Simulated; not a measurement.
Space group R-3c:H (No. 167). a = 5.576 Å, b = 5.576 Å, c = 14.593 Å, α = 90.00°, β = 90.00°, γ = 120.00°
```tsv
atom	site	symmetry	x	y	z
In	6b	-3.	0.0000	0.0000	0.5000
F	18e	.2	0.9397	0.6667	0.4167
```

Equation of state of this InF3 structure (not necessarily the ground state), with shape and atoms relaxed at each volume where symmetry leaves them free. Method: DFT PBE, scalar-relativistic, plane waves, PAW.

Settings: cutoff 420 eV, Γ-centred mesh 6×6×6 on the computed 8-atom cell, Gaussian smearing of 0.02 eV; no spin polarisation.

| V (Å³/atom) | E − E(largest V) (meV/atom) | P (GPa) | gap on mesh (eV) |
| --- | --- | --- | --- |
| 14.410 | 7.33 | 2.57 | 4.16 |
| 14.901 | 1.00 | 1.66 | 4.13 |
| 15.392 | -2.93 | 1.01 | 4.10 |
| 15.884 | -5.17 | 0.50 | 4.07 |
| 16.375 | -5.96 | 0.02 | 4.01 |
| 16.866 | -5.46 | -0.51 | 3.92 |
| 17.357 | -3.80 | -0.94 | 3.81 |
| 18.012 | 0.00 | -1.28 | 3.66 |

Task: Fit a third-order Birch–Murnaghan equation to E(V).

Result: V0 = 16.40 Å³/atom, B0 = 14 GPa, B0' = 4.2.

Cost: 8 runs of about 8.3 core-minutes in all, on Arm Neoverse V1 (shared hosts).